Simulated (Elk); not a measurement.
AlPt:

```
CELL_PARAMETERS angstrom
3.09155 0.00000 0.00000
0.00000 3.09155 0.00000
0.00000 0.00000 3.09155
ATOMIC_POSITIONS crystal
Pt 0.50000 0.50000 0.50000
Al 0.00000 0.00000 0.00000
```

Measurements of this composition are mostly on another form, of space group No. 198.

Program: Elk 11.2.3 (patched build). Alike in all runs: level PBEsol; cell as given; k mesh 9 × 9 × 9; smearing fermi-dirac 0.05 eV. Hardware: 2 threads of Arm Neoverse V2, with other jobs on the host.

Question: Order these runs on this cell by their wall time, lowest first.
A. task single point; potentials or basis APW+lo converged; spin off; tasks [0, 33, 43, 53]; muffin-tin radii Al 2.08, Pt 2.65 bohr; gmaxvr 20; lmaxapw 10; rgkmax 10
B. task band structure; potentials or basis APW+lo; spin off; band path G-X-M-G-R-X; tasks [0, 21]; muffin-tin radii Al 2.08, Pt 2.65 bohr; gmaxvr 14; lmaxapw 9; rgkmax 8
C. task band structure; potentials or basis APW+lo; spin SOC, no magnetisation; band path G-X-M-G-R-X; tasks [0, 21, 33, 43, 53]; muffin-tin radii Al 2.13, Pt 2.71 bohr; gmaxvr 14; lmaxapw 9; rgkmax 8

Answer: B (15 s), A (41 s), C (170 s).

Not every run made on this cell is shown here.
